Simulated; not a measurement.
# EuGe2 (P-3m1): notebook

One crystal, EuGe2, is run at these levels: r2SCAN+U; tasks: density of states.

Everything below comes from runs of the program. Logs are shortened: lines on timing, memory, paths and dates and some standing lists are left out, and cuts for length are marked.

### 1 Starting point

It takes space group P-3m1 (No. 164, trigonal). Conventional cell: a = 4.358 Å, b = 4.358 Å, c = 4.291 Å, α = 90.00°, β = 90.00°, γ = 120.00°. Eu (site symmetry -3m) has 12 Ge at 3.26 to 3.35 Å as nearest neighbours. Ge (site symmetry 3m) has 3 Ge at 2.52 Å as nearest neighbours.

The cell comes from a database or a generator and needn't be the stable form of this composition.

### 2 Density of states, r2SCAN+U, collinear spin, ferromagnetic start

input.yaml reads:

```yaml
crystal:
  lattice:
    - [4.3582518841, 0.0, 0.0]
    - [-2.179125942, 3.7743568477, 0.0]
    - [0.0, 0.0, 4.29062733]
  atoms:
    - { symbol: Eu, position: [0.0, 0.0, 0.0], spin: 7.0 }
    - { symbol: Ge, position: [0.3333333333, 0.6666666667, 0.48426707] }
    - { symbol: Ge, position: [0.6666666667, 0.3333333333, 0.51573293] }
hamiltonian:
  xc: r2scan
  pseudopotentials: { kind: paw }
  hubbard: { sites: [{ species: Eu, l: f, u_eff: 3.0 }] }
magnetization:
  spin_polarized: true
kpoints:
  mp_grid: { grid: [5, 5, 5] }
scf:
  occupations: { method: fermi_dirac, width: 0.05 }
  n_extra_bands: 7
output:
  forces: true
  stress: true
  eigenvalues: true
  dos: { projected: false, de: 0.05, nscf_kmesh: { grid: [8, 8, 8] } }
```

Potentials or basis: built-in PAW.

The run is started by

```bash
> dft run input.yaml --threads 2 --pin off --max-ram 5632MiB --backend cpu --events-out ev --progress --plain --runs-dir out
```

The program printed:

```text
Warning: the band count 30 (scf.n_extra_bands) hosts the net moment |M| = 7.0000 μB (N_el = 45) but caps the reachable moment at 2·n_bands − N_el = 15.0000 μB, below the 32 bands that the automatic rule leaves for it — a moment growing past the seed, or the majority channel's smearing tail, pins there with fewer empty majority states than that count leaves; raise or omit scf.n_extra_bands unless the cap is intended
Warning: RAYON_NUM_THREADS=2 ignored (pool sized by the plan → 2); use --threads N
Eu: projections on atomic orbitals take those of the free atom [Kr 4d10] 4f7 5s2 5p6 5d0 6s2, of charge +0.00 (hamiltonian.pseudopotentials.projection_atoms); the dataset's partial waves leave at most 1.0e-3 of an orbital's norm unspanned inside its sphere
Ge: projections on atomic orbitals take those of the free atom [Ar] 3d10 4s2 4p2, of charge +0.00 (hamiltonian.pseudopotentials.projection_atoms); the dataset's partial waves leave at most 1.2e-6 of an orbital's norm unspanned inside its sphere
scf.n_extra_bands = 7 over 23 filled bands (N_el = 45.0): the run solves 30 bands
Engine: dft, x86_64-unknown-linux-gnu
Pseudopotentials: kind: paw
Pseudopotential: Eu, paw, valence charge 17, recommended cutoff 500 eV (meta_gga), Eu.paw
Pseudopotential: Ge, paw, valence charge 14, recommended cutoff 500 eV (meta_gga), Ge.paw
Functional definition: r2SCAN
  parameter k0 = 0.174
  parameter k1 = 0.065
  parameter a1 = 4.9479
  exchange = r2scan_x(k0 = k0, k1 = k1, a1 = a1)
  correlation = r2scan_c
Crystal: 3 atoms, lattice volume = 70.579 Å³
Basis set: ecut = 500 eV, 1797 PW (Γ), exchange–correlation on 128×128×128 points (64 copies of the dense FFT grid, shifted against one another)
Bands: 30, of which v1, the nominal top of the filled ones, is band 23 counted from 1 (22 counted from 0)
Symmetry: 12 space group operations
Space group: P-3m1 (ITA 164), of the structure as read, at distance tolerance 4.1e-5 Å
Magnetic group: BNS 164.85 (UNI 1315), of the structure as read, at distance tolerance 4.1e-5 Å
k-points: 19 of 125
Non-local potential: Eu, projectors of the file, l = 0: 3, l = 1: 2, l = 2: 2, l = 3: 3
Non-local potential: Ge, projectors of the file, l = 0: 2, l = 1: 2, l = 2: 3, l = 3: 1
PAW form: soft (Blöchl's): semilocal exchange-correlation on the pseudo side does not see the compensation charge
PAW frozen core: Eu, regenerated for the run's functional (the file was generated under x = pbe(κ = 0.804, μ = 0.2195149727645171), c = pbe(β = 0.06672455060314922))
PAW frozen core: Ge, regenerated for the run's functional (the file was generated under x = pbe(κ = 0.804, μ = 0.2195149727645171), c = pbe(β = 0.06672455060314922))
PAW one-centre angular grid: Eu, 2702 points (default); XC on 160 Gauss nodes
PAW one-centre angular grid: Ge, 590 points (default); XC on 160 Gauss nodes
Initial density: superposition of atomic densities (chi_scale 0.1, normalization cell)
Starting moments: Σ|m| = 7 μB on 1 of 3 sites
Initial wavefunctions: pseudopotential atomic-orbital guess
Functional: x = r2scan, c = r2scan; τ floored in thin density (d = 2e-4 eV/Å³)
SCF iter   1: F=—  HF=-17383.365632 eV  |F-HF|=—  |Δ(HF+E_count)|=         —  Δρ=2.41e-1 (↑2.41e-1 ↓1.86e-1)  dr2=2.29e0  dr2_τ=3.02e-1  dr2_m=2.94e1  M=7.382 μB ∫|m|=7.506 μB  β_m=1.00  ethr=3.10e-3  ⟨swp⟩=6.0  Hψ=4301  notcnv=0
preconditioner: auto → Kerker (q_TF=auto, 2.531 Å⁻¹)  [metal: Δε(μ)=0.048 eV  Ē_g=19.203 eV  σ=0.050 eV  W_gap=0.24  n_scr=20 (ndim 8)  ℏωp=29.0 eV  f_vac=0.000  D(μ)=1.51/eV (n_scr^D=8)]
[... 10 lines left out ...]
spin-set hold released at iteration 9 (site moments contracting): the magnetisation degrees of freedom join the quasi-Newton model from the next iteration; the mixer history was flushed
SCF iter  10: F=—  HF=-17387.460616 eV  |F-HF|=—  |Δ(HF+E_count)|=   5.38e-2  Δρ=6.07e-4 (↑6.07e-4 ↓1.89e-4)  dr2=1.12e-4  dr2_τ=7.62e-5  dr2_m=9.26e-5  M=7.005 μB ∫|m|=7.128 μB  β_m=1.20  ethr=1.97e-6  ⟨swp⟩=2.1  Hψ=2131  notcnv=0  defer=65  κ⁻¹=1.0e0(r=1)
SCF iter  11: F=—  HF=-17387.473886 eV  |F-HF|=—  |Δ(HF+E_count)|=   1.33e-2  Δρ=3.25e-4 (↑1.67e-4 ↓3.25e-4)  dr2=9.23e-5  dr2_τ=1.38e-5  dr2_m=1.50e-5  M=7.004 μB ∫|m|=7.128 μB  β_m=1.20  ethr=2.48e-7  ⟨swp⟩=2.0  Hψ=1995  notcnv=0  defer=65  κ⁻¹=3.6e-2(r=2)
SCF iter  12: F=—  HF=-17387.483051 eV  |F-HF|=—  |Δ(HF+E_count)|=   9.17e-3  Δρ=2.91e-4 (↑1.39e-4 ↓2.91e-4)  dr2=6.17e-5  dr2_τ=1.08e-5  dr2_m=1.61e-5  M=7.004 μB ∫|m|=7.127 μB  β_m=1.20  ethr=2.05e-7  ⟨swp⟩=2.0  Hψ=1945  notcnv=0  defer=65  κ⁻¹=6.4e-4(r=3)
SCF iter  13: F=—  HF=-17387.495539 eV  |F-HF|=—  |Δ(HF+E_count)|=   1.25e-2  Δρ=1.51e-4 (↑1.51e-4 ↓1.12e-4)  dr2=2.32e-5  dr2_τ=1.34e-6  dr2_m=1.62e-6  M=7.002 μB ∫|m|=7.125 μB  β_m=1.20  ethr=1.37e-7  ⟨swp⟩=3.1  Hψ=3053  notcnv=0  defer=65  κ⁻¹=6.5e-5(r=4)
SCF iter  14: F=—  HF=-17387.498682 eV  |F-HF|=—  |Δ(HF+E_count)|=   3.14e-3  Δρ=4.62e-5 (↑4.62e-5 ↓2.61e-5)  dr2=2.67e-6  dr2_τ=1.39e-8  dr2_m=1.01e-7  M=7.003 μB ∫|m|=7.125 μB  β_m=1.20  ethr=5.16e-8  ⟨swp⟩=3.0  Hψ=2555  notcnv=0  defer=65  κ⁻¹=5.6e-5(r=5)
SCF iter  15: F=—  HF=-17387.498620 eV  |F-HF|=—  |Δ(HF+E_count)|=   6.15e-5  Δρ=2.81e-5 (↑2.81e-5 ↓1.25e-5)  dr2=8.48e-7  dr2_τ=2.68e-8  dr2_m=1.58e-7  M=7.002 μB ∫|m|=7.125 μB  β_m=1.20  ethr=5.93e-9  ⟨swp⟩=2.5  Hψ=2000  notcnv=0  defer=65  κ⁻¹=4.4e-5(r=6)
SCF iter  16: F=—  HF=-17387.498655 eV  |F-HF|=—  |Δ(HF+E_count)|=   3.44e-5  Δρ=2.27e-5 (↑2.27e-5 ↓7.31e-6)  dr2=7.41e-7  dr2_τ=3.27e-9  dr2_m=4.99e-8  M=7.002 μB ∫|m|=7.125 μB  β_m=1.20  ethr=1.88e-9  ⟨swp⟩=3.0  Hψ=2381  notcnv=0  defer=65  κ⁻¹=2.3e-6(r=7)
SCF iter  17: F=—  HF=-17387.498656 eV  |F-HF|=—  |Δ(HF+E_count)|=   9.42e-7  Δρ=9.69e-6 (↑9.69e-6 ↓5.32e-6)  dr2=6.30e-8  dr2_τ=6.35e-9  dr2_m=2.83e-8  M=7.002 μB ∫|m|=7.125 μB  β_m=1.20  ethr=2.22e-10  ⟨swp⟩=8.7  Hψ=5895  notcnv=0  κ⁻¹=1.1e-6(r=8)
SCF iter  18: F=—  HF=-17387.498661 eV  |F-HF|=—  |Δ(HF+E_count)|=   5.00e-6  Δρ=1.64e-5 (↑1.64e-5 ↓3.61e-6)  dr2=1.56e-7  dr2_τ=3.10e-9  dr2_m=4.83e-8  M=7.002 μB ∫|m|=7.125 μB  β_m=1.20  ethr=1.40e-10  ⟨swp⟩=5.9  Hψ=4742  notcnv=0  κ⁻¹=1.5e-5(r=8)
SCF iter  19: F=—  HF=-17387.498660 eV  |F-HF|=—  |Δ(HF+E_count)|=   7.35e-7  Δρ=4.00e-6 (↑4.00e-6 ↓2.30e-6)  dr2=9.82e-9  dr2_τ=1.46e-9  dr2_m=5.52e-9  M=7.002 μB ∫|m|=7.125 μB  β_m=1.20  ethr=1.40e-10  ⟨swp⟩=2.7  Hψ=3934  notcnv=0  κ⁻¹=1.5e-5(r=8)
SCF iter  20: F=—  HF=-17387.498662 eV  |F-HF|=—  |Δ(HF+E_count)|=   2.26e-6  Δρ=9.21e-7 (↑6.99e-7 ↓9.21e-7)  dr2=1.57e-9  dr2_τ=9.09e-11  dr2_m=6.88e-11  M=7.002 μB ∫|m|=7.125 μB  β_m=1.20  ethr=2.18e-11  ⟨swp⟩=5.5  Hψ=4584  notcnv=0  κ⁻¹=2.5e-6(r=8)
SCF iter  21: F=—  HF=-17387.498662 eV  |F-HF|=—  |Δ(HF+E_count)|=   1.24e-7  Δρ=6.58e-7 (↑6.58e-7 ↓6.45e-7)  dr2=5.88e-10  dr2_τ=8.11e-11  dr2_m=1.33e-10  M=7.002 μB ∫|m|=7.125 μB  β_m=1.20  ethr=3.48e-12  ⟨swp⟩=3.7  Hψ=3042  notcnv=0  κ⁻¹=6.7e-6(r=8)
SCF iter  22: F=-17387.498662 eV  HF=-17387.498662 eV  |F-HF|=9.19e-9  |Δ(HF+E_count)|=   2.05e-8  Δρ=5.45e-7 (↑5.45e-7 ↓3.04e-7)  dr2=2.18e-10  dr2_τ=1.49e-11  dr2_m=5.52e-11  M=7.002 μB ∫|m|=7.125 μB  ethr=1.31e-12  ⟨swp⟩=3.7  Hψ=3172  notcnv=0
SCF 1 converged in 22 iterations: F = -17387.498662 eV  dr2 = 2.18e-10
this state was not tested for a lower state beside it, because the mixer in use, unlike msr1, does not test its closes by its own steps (another_mixer; see scf.mixing.algorithm and scf.lower_state_search)
NSCF: frozen V_eff on 65 k-points
SCF converged after 22 iterations
Magnetization: 7.0024 μB (26.0012 up, 18.9988 down)
Absolute magnetization: 7.1237 μB (∫|ρ↑−ρ↓|, with the PAW one-centre terms)
Spin contamination: 0.0390 ħ² per cell (⟨S²⟩ above its minimum at these occupations)
Per-site moments (μB) at R_I (Å): [(6.890950344264349, 1.3460871502829124), (-0.02190920678094525, 1.0394411022593135), (-0.021909206780945448, 1.0394411022593135)]
Free energy (F): -17387.498662 eV
Harris-Foulkes:  -17387.498662 eV  (|F-HF|=9.19e-9)
Internal energy: -17387.489918 eV  (E = F + TS)
E sigma→0 (E₀):  -17387.494290 eV
Entropy (-TS):   -0.008744 eV (-2.915 meV/atom)
Fermi energy:    11.297038 eV
--- Per-component energies (eV) ---
  E_band       = -250.267752
  E_kinetic    = 574.565012
  E_local      = -6449.230433  (includes V_loc(G=0)·N_el)
  E_nonlocal   = 1312.825385
  E_hartree    = 2766.405439
  E_xc         = -310.116568
  E_vxc        = -362.721528  (∫ρ·V_xc dr)
  E_hubbard    = 0.149130  (on-site DFT+U / exact-exchange correction)
  E_vhub       = -10.090374  (the Hubbard potential's part of the band-sum identity)
  E_paw        = -10474.538357  (= ΣΔE_a)
  E_vpaw       = -869.305831  (= ΣTr[D̂ρ^β])
  E_aug_tail   = 0.000031  (compensation charges beyond the density's cutoff)
  E_vtau       = 20.879610  (kinetic-family band-sum trace: ∫τ·v_τ [+ j·A + Jᵃ·Aᵃ] dr)
  E_ewald      = -4805.658771
  E_core_change = -1.890788  (= ΣΔE_core)
  E_smearing   = -0.008744  (= −TS)
  E_closure    = 0.000000  (closes the sum)
  Σ components = -17387.498662   (vs F -17387.498662, Δ=0.00e0)
--- Forces (eV/Å), atoms counted from 1 ---
  atom   1  Eu     0.00000000     0.00000000    -0.00000000
  atom   2  Ge     0.00000000     0.00000000     0.02908710
  atom   3  Ge    -0.00000000     0.00000000    -0.02908710
  max |Σ_I F_I| component: 3.70e-17 eV/Å
--- Stress (GPa, compression-positive) ---
        0.874840      -0.000000      -0.000000
       -0.000000       0.874840       0.000000
       -0.000000       0.000000       2.340227
  P = ⅓ Tr σ = 1.3633 GPa (13.633 kbar)
--- Band table (eV; the first three rows and the last of 38) ---
  k-point 0 ↑: bands = ["-30.9260", "-14.0007", "-14.0007", "-13.9420", "-13.9248", "-13.9248", "-13.8873", "-13.8873", "-13.8153", "-13.8153", "-13.7715", "-9.1817", "-9.0956", "-9.0956", "-1.0049", "7.9653", "8.5942", "8.5942", "9.1577", "9.9967", "9.9967", "10.1450", "10.1450", "10.1697", "10.3572", "10.5515", "11.2036", "13.5423", "13.5423", "15.0292"]
  k-point 1 ↑: bands = ["-30.9247", "-14.0007", "-14.0007", "-13.9412", "-13.9251", "-13.9251", "-13.8869", "-13.8869", "-13.8160", "-13.8160", "-13.7705", "-9.2408", "-9.0907", "-9.0907", "-0.7729", "7.6465", "8.3895", "8.7084", "8.7084", "10.0336", "10.0336", "10.1366", "10.1700", "10.2466", "10.2466", "10.2735", "12.4115", "12.4115", "12.7820", "14.8847"]
  k-point 2 ↑: bands = ["-30.9227", "-14.0007", "-14.0007", "-13.9398", "-13.9254", "-13.9254", "-13.8862", "-13.8862", "-13.8171", "-13.8171", "-13.7691", "-9.3335", "-9.0827", "-9.0827", "-0.3526", "6.3624", "8.6684", "8.8912", "8.8912", "10.0412", "10.0620", "10.1256", "10.1256", "10.1705", "10.5304", "10.5304", "11.4844", "11.4844", "13.5694", "13.5694"]
  k-point 18 ↓: bands = ["-27.2145", "-14.1105", "-14.0295", "-13.9784", "-13.9378", "-13.8907", "-13.8633", "-13.8097", "-13.8071", "-13.7999", "-13.7769", "-6.6587", "-6.5917", "-6.4969", "1.3014", "2.5658", "7.1033", "9.2546", "9.5439", "12.5987", "15.4463", "15.5773", "16.7446", "17.2678", "17.8502", "18.5127", "18.7266", "19.2852", "19.3136", "19.3570"]
Occupation matrices written to <dir>
```

Wall time 20 s (2 threads of Intel Xeon Platinum 8488C (Sapphire Rapids), shared host); peak memory 0.68 GiB.

Results:

```yaml
Free_energy: -17387.4987 eV
Pressure: 1.4 GPa
Largest_force: 0.029 eV/Å
Band_gap_on_the_k_mesh: none (metal or under the smearing width)
Net_moment: 7.00 μB per cell
Absolute_moment: 7.12 μB per cell
Site_moments: Eu +6.89; Ge -0.02 μB
Density_of_states_at_the_Fermi_level: 1.09 states/eV per cell
```

Forces on the atoms (eV/Å):
```
Eu   0.000  0.000  0.000
Ge   0.000  0.000  0.029
Ge   0.000  0.000 -0.029
```

States per cell in windows of 1 eV (zero at the Fermi level; states under -8 eV left out):
```csv
from (eV),up,down
-8.0,0.26,0.27
-7.0,0.16,0.16
-6.0,0.12,0.11
-5.0,0.46,0.33
-4.0,0.73,0.77
-3.0,0.69,0.60
-2.0,6.24,0.64
-1.0,1.93,0.72
0.0,0.69,0.56
1.0,0.63,0.59
2.0,0.69,0.58
3.0,1.21,0.80
4.0,0.79,1.26
5.0,0.00,1.62
6.0,0.00,1.48
7.0,0.00,2.02
```

Eigenvalues of the final occupation matrices:
```
  site  spin  trace                         eigenvalues
site 1     1   6.91  0.98 0.98 0.99 0.99 0.99 0.99 1.00
site 1     2   0.01  0.00 0.00 0.00 0.00 0.00 0.00 0.00
```

Caveat: the magnetic or orbital state may not be the lowest; spin-orbit coupling is left out, which moves the levels of the heavy elements; the PAW data sets come from PBE, with cores solved anew for the run's functional, which leaves a small shift of forces and pressure. The state reached can hang on the start; a lower one may exist.

(Part 1 of 2 ends here.)
